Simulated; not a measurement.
**Random displacements in GaSb**

Computed with DFT r2SCAN, scalar-relativistic, plane waves, PAW. The runs took a 500 eV cutoff, a Γ-centred 4×4×4 mesh and Gaussian smearing (0.05 eV). The mesh is coarse. No spin polarisation. Energies are free energies at this smearing, counted from the undisturbed cell; pressure is positive in compression.

The undisturbed cell (as given, not relaxed at this level):

```xyz
8
Lattice="6.1180 0.0000 0.0000 0.0000 -6.1180 0.0000 0.0000 0.0000 -6.1180" Properties=species:S:1:pos:R:3 pbc="T T T"
Ga    0.0000   -3.0590   -3.0590
Ga    3.0590    0.0000   -3.0590
Ga    3.0590   -3.0590    0.0000
Ga    0.0000    0.0000    0.0000
Sb    4.5885   -4.5885   -4.5885
Sb    1.5295   -1.5295   -4.5885
Sb    1.5295   -4.5885   -1.5295
Sb    4.5885   -1.5295   -1.5295
```

The atoms are displaced (Å, in the unstrained cell):

| atom | ux | uy | uz |
| --- | --- | --- | --- |
| Ga1 | -0.008 | 0.102 | -0.478 |
| Ga2 | 0.037 | -0.209 | -0.072 |
| Ga3 | -0.261 | 0.033 | 0.252 |
| Ga4 | -0.321 | -0.155 | 0.051 |
| Sb5 | -0.021 | 0.303 | 0.036 |
| Sb6 | 0.049 | -0.123 | -0.031 |
| Sb7 | 0.604 | -0.001 | 0.266 |
| Sb8 | -0.078 | 0.051 | -0.025 |

The cell is not strained.

What are the energy change, the stress and the forces?

ΔE = 701.2 meV/atom; stress (xx, yy, zz, yz, xz, xy; compression positive) (8.42, 9.49, 7.81, 5.95, 1.96, 2.56) GPa.
```
atom Fx (eV/Å) Fy Fz
 Ga1       0.62   0.28   4.96
 Ga2       0.17   2.06   0.11
 Ga3       4.04  -0.44  -1.81
 Ga4       1.88   2.01   0.57
 Sb5      -1.89  -4.00  -1.28
 Sb6      -1.80   5.45   1.00
 Sb7      -3.46  -3.06  -3.05
 Sb8       0.44  -2.30  -0.50
```

Cost: 1 run of about 2.3 core-minutes, on Arm Neoverse V1 (shared hosts).